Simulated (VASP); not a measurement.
# LiBr (P6_3mc) in VASP: further runs, part 2 of 2

VASP 6.6.1. Earlier steps stand in the parts before.

### 3 Single point, PBEsol

File INCAR:

```
ALGO = Normal ; EDIFF = 1E-7
ENCUT = 520 ; GGA = PS
ISIF = 2 ; ISMEAR = 0
LASPH = True ; LCHARG = False
LREAL = False ; LWAVE = False
NBANDS = 18 ; NELM = 80
PREC = Accurate ; SIGMA = 0.05
```

File KPOINTS:

```
k-points
0
Gamma
  6 6 4
```

File POSCAR:

```
LiBr
1.0
    4.1398709784      0.0000000000      0.0000000000
   -2.0699354892      3.5852334357      0.0000000000
    0.0000000000      0.0000000000      6.6932914900
Li Br
2 2
Direct
    0.6666666667      0.3333333333      0.8768752400
    0.3333333333      0.6666666667      0.3768752400
    0.6666666667      0.3333333333      0.4981227600
    0.3333333333      0.6666666667      0.9981227600
```

Potentials or basis: VASP PAW PBE potentials, release 64 (Li_sv, Br).

Launch:

```sh
$ cat potpaw_PBE.64/Li_sv/POTCAR potpaw_PBE.64/Br/POTCAR > POTCAR
$ mpirun -np 1 vasp_std > vasp.out
```

OUTCAR:

```text
EDIFF = 1E-7
   ENCUT = 520
   GGA = PS
   ISIF = 2
   ISMEAR = 0
   LASPH = True
   LREAL = False
   NELM = 80
   PREC = Accurate

 ion  position               nearest neighbor table
   1  0.667  0.333  0.877-   4 2.52   4 2.52   4 2.52   3 2.54
   2  0.333  0.667  0.377-   3 2.52   3 2.52   3 2.52   4 2.54
   3  0.667  0.333  0.498-   2 2.52   2 2.52   2 2.52   1 2.54
   4  0.333  0.667  0.998-   1 2.52   1 2.52   1 2.52   2 2.54

  LATTYP: Found a hexagonal cell.
 ALAT       =     4.1398709784
 C/A-ratio  =     1.6167874615

  Lattice vectors:

 A1 = (   4.1398709784,   0.0000000000,   0.0000000000)
 A2 = (  -2.0699354892,   3.5852334357,   0.0000000000)
 A3 = (   0.0000000000,   0.0000000000,   6.6932914900)

Analysis of symmetry for initial positions (statically):
=====================================================================
 Subroutine PRICEL returns:
 Original cell was already a primitive cell.

 Routine SETGRP: Setting up the symmetry group for a
 hexagonal supercell.

 Subroutine GETGRP returns: Found 12 space group operations
 (whereof  6 operations were pure point group operations)
 out of a pool of 24 trial point group operations.

The static configuration has the point symmetry C_3v.
 The point group associated with its full space group is C_6v.

Analysis of symmetry for dynamics (positions and initial velocities):
=====================================================================
 Subroutine PRICEL returns:
 Original cell was already a primitive cell.

 Routine SETGRP: Setting up the symmetry group for a
 hexagonal supercell.

 Subroutine GETGRP returns: Found 12 space group operations
 (whereof  6 operations were pure point group operations)
 out of a pool of 24 trial point group operations.

The dynamic configuration has the point symmetry C_3v.
 The point group associated with its full space group is C_6v.

[... 116 lines left out ...]
   IMIX   =      4    mixing-type and parameters
     AMIX     =   0.40;   BMIX     =  1.00
     AMIX_MAG =   1.60;   BMIX_MAG =  1.00
  volume/ion in A,a.u.               =      24.84       167.60
  Fermi-wavevector in a.u.,A,eV,Ry     =   0.959482  1.813158 12.525601  0.920606
  Thomas-Fermi vector in A             =   2.088682
   LORBIT       =      0    0 simple, 1 ext, 2 COOP (PROOUT), +10 PAW based schemes
   GGA     = PS    functional components
   LHFCALC =     F    Hartree Fock is set to
   AEXX    =    0.0000 exact exchange contribution
   IVDW    =     0    specifies the selected vdW correction
   LEPSILON=     F    determine dielectric tensor
   LRPA    =     F    only Hartree local field effects (RPA)
 non-spin polarized calculation
 Gauss-broadening in eV      SIGMA  =   0.05
  energy-cutoff  :      520.00
  volume of cell :       99.34
 maximum number of plane-waves:      2719
 NGX is ok and might be reduce to    32
   NGX = 15   NGY = 15   NGZ = 25

 number of electron      20.0000006 magnetization

 Free energy of the ion-electron system (eV)
  ---------------------------------------------------
  ext. energy  EPLUGINS =         0.00000000
  ---------------------------------------------------
  free energy    TOTEN  =       -13.81150659 eV

  energy without entropy =      -13.81150659  energy(sigma->0) =      -13.81150659

 E-fermi :  -0.9060     XC(G=0):  -7.6759

 val. band max:       -1.2525034451   @ k =   0.0000   0.0000   0.0000
 cond. band min:       3.5697412592   @ k =   0.0000   0.0000   0.0000
 fundamental gap:      4.8222447043
 Fermi energy:        -0.9059629282

 k-point     1 :       0.0000    0.0000    0.0000
  band No.  band energies     occupation
      1     -44.2740      2.00000
      2     -44.2733      2.00000
      3     -14.1589      2.00000
      4     -13.8934      2.00000
      5      -3.4478      2.00000
      6      -1.6438      2.00000
[... 418 lines left out ...]
      5      -2.9058      2.00000
      6      -2.9058      2.00000
[... 10 lines left out ...]
     17       9.6869      0.00000
     18       9.6869      0.00000

------------------------ aborting loop because EDIFF is reached ----------------------------------------

  FORCE on cell =-STRESS in cart. coord.  units (eV):
  Direction    XX          YY          ZZ          XY          YZ          ZX
  --------------------------------------------------------------------------------------
  -------------------------------------------------------------------------------------
  Total       -0.1353013     -0.1353013     -0.2401799     -0.0000000      0.0000000      0.0000000
  in kB       -2.1820688     -2.1820688     -3.8734978     -0.0000000      0.0000000      0.0000000
  external PRESSURE =      -2.7458785 kB  Pullay stress =       0.0000000 kB

 VOLUME and BASIS-vectors are now :
 -----------------------------------------------------------------------------
  energy-cutoff  :      520.00
  volume of cell :       99.34
      direct lattice vectors                 reciprocal lattice vectors
     4.139870978  0.000000000  0.000000000     0.241553422  0.139460933  0.000000000
    -2.069935489  3.585233436  0.000000000     0.000000000  0.278921866  0.000000000
     0.000000000  0.000000000  6.693291490     0.000000000  0.000000000  0.149403324

 POSITION                                       TOTAL-FORCE (eV/Angst)
 -----------------------------------------------------------------------------------
      2.06994      1.19508      5.86918         0.000000     -0.000000     -0.002579
     -0.00000      2.39016      2.52254        -0.000000      0.000000     -0.002579
      2.06994      1.19508      3.33408         0.000000     -0.000000      0.002579
     -0.00000      2.39016      6.68073        -0.000000      0.000000      0.002579
 -----------------------------------------------------------------------------------
    total drift:                               -0.000000     -0.000001     -0.000979

  FREE ENERGIE OF THE ION-ELECTRON SYSTEM (eV)
  ---------------------------------------------------
  free  energy   TOTEN  =       -13.8115065915 eV

  energy  without entropy=      -13.8115065915  energy(sigma->0) =      -13.81150659
```

Run time: 18 s. Hardware: 1 thread of Intel Xeon 6975P-C (Granite Rapids), shared host; peak memory 0.22 GiB.

What came out:

```yaml
Free_energy: -13.8115 eV
Band_gap_on_the_k_mesh: 4.82 eV, direct
```

Forces on the atoms (eV/Å):
```
Li   0.000  0.000 -0.003
Li   0.000  0.000 -0.003
Br   0.000  0.000  0.003
Br   0.000  0.000  0.003
```

Levels at points of the mesh, in eV from the valence-band top:
```csv
k point,band 7,band 8,band 9,band 10,band 11,band 12,band 13,band 14
"(0.00, 0.00, 0.00)",-0.39,-0.04,-0.04,0.00,4.82,6.82,8.59,8.59
"(0.50, 0.00, 0.00)",-1.26,-0.96,-0.65,-0.36,6.69,6.77,7.71,8.91
"(0.00, 0.00, 0.50)",-0.22,-0.22,-0.22,-0.22,6.16,6.16,8.82,8.82
"(0.50, 0.00, 0.50)",-0.68,-0.68,-0.64,-0.64,6.20,6.20,8.50,8.50
```

Caveat: the cutoff is under 1.25 times the usual one of these potentials, so pressure, stress and relaxed cells hold a basis-set (Pulay) error; the PAW data sets were made with another functional, which shifts forces and pressure a little.
